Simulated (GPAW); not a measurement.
HfS in GPAW: convergence with plane-wave cutoff (eV)

Input of the first run (plane-wave cutoff (eV) 200); the others differ in this setting and in those tied to it:

File run.py:

```python
from ase.dft.bandgap import bandgap
from ase.io import read, write
from ase.units import GPa
from gpaw import GPAW, PW

atoms = read('HfS.xyz')

calc = GPAW(mode=PW(200),
            xc='LDA',
            kpts={'size': (7, 7, 6), 'gamma': True},
            occupations={'name': 'fermi-dirac', 'width': 0.05},
            nbands=19,
            convergence={'density': 1e-05, 'energy': 1e-05},
            maxiter=100,
            txt='gpaw.txt')
atoms.calc = calc
energy = atoms.get_potential_energy()
forces = atoms.get_forces()
stress = atoms.get_stress()
calc.write('gs.gpw')
write('result.traj', atoms)
print(f'Energy: {energy:.6f} eV')
print('Forces (eV/A):')
print(forces.round(4))
print('Stress (GPa):', (stress / GPa).round(3))
print('Fermi level:', round(calc.get_fermi_level(), 4), 'eV')
print(f'Gap: {bandgap(calc)[0]:.4f} eV, direct: {bandgap(calc, direct=True)[0]:.4f} eV')
```

File HfS.xyz:

```xyz
2
Lattice="3.3851959966 0.0000000000 0.0000000000 -1.6925979983 2.9316657298 0.0000000000 0.0000000000 0.0000000000 3.4292359600" Properties=species:S:1:pos:R:3 pbc="T T T"
Hf     0.0000000000      0.0000000000      0.0000000000
S      1.6925979985      0.9772219098      1.7146179800
```

Potentials or basis: the program's PAW data sets (release 1.2.1) made for this functional, pw.

Run with:

```sh
$ OMP_NUM_THREADS=1 python run.py
```

The cell comes from a database or a generator and needn't be the stable form of this composition.

Hardware: 1 thread of Arm Neoverse V2, on a shared host.

The values tried are 200, 250, 300, 350, 400, 500, 600, 800, 1000, loosest first. From which on does the energy stay within 1 meV/atom of the tightest run that finished?

From 800 on.

| plane-wave cutoff (eV) | energy less the tightest run, at zero smearing (meV/atom) | pressure (GPa) | SCF cycles | CPU time (s) | peak memory (GiB) |
| --- | --- | --- | --- | --- | --- |
| 200 | 293.08 | -11.30 | 9 | 4 | 0.12 |
| 250 | 131.47 | -10.65 | 9 | 4.5 | 0.12 |
| 300 | 49.96 | -8.69 | 9 | 4.8 | 0.13 |
| 350 | 20.48 | -7.57 | 9 | 5.3 | 0.13 |
| 400 | 10.37 | -7.12 | 9 | 5.7 | 0.13 |
| 500 | 5.08 | -6.94 | 9 | 10 | 0.14 |
| 600 | 3.05 | -6.92 | 9 | 8.9 | 0.15 |
| 800 | 0.84 | -6.89 | 9 | 17 | 0.17 |
| 1000 | 0.00 | -6.87 | 9 | 20 | 0.18 |

Against the tightest run, the pressure stays within 0.1 GPa from 500 on. The tightest run that finished is the yardstick and may itself not be fully converged.

The run has no spin-orbit coupling, so splittings on Hf are missing.
